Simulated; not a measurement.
Crystal: CaF2 (Fluorite).

```
CELL_PARAMETERS angstrom
0.00000 2.73100 2.73100
2.73100 0.00000 2.73100
2.73100 2.73100 0.00000
ATOMIC_POSITIONS crystal
Ca 0.00000 0.00000 0.00000
F 0.75000 0.75000 0.75000
F 0.25000 0.25000 0.25000
```

Program: an electronic-structure code. Alike in all runs: potentials or basis built-in PAW; no spin polarisation; cell as given; k mesh 8 × 8 × 8; cutoff (eV) 420.

Problem. Order these runs on this cell by their band gap on the k mesh, lowest first.
A. level PBE; smearing fermi-dirac 0.05 eV; points for each segment of the path 14
B. level PBEsol; smearing fixed
C. level revPBE; smearing gaussian 0.01 eV
D. level LDA; smearing fermi-dirac 0.05 eV; points for each segment of the path 14

Solution. D (6.93 eV), B (7.11 eV), A (7.30 eV), C (7.59 eV).

A k mesh can miss the band edges.

Run times: 4 timed runs behind this (inputs of 3 atoms) took 0.78 to 6.6 s of wall time each, on 2 threads of Arm Neoverse V1. The hosts were shared, so the times are rough. The program was a development build.
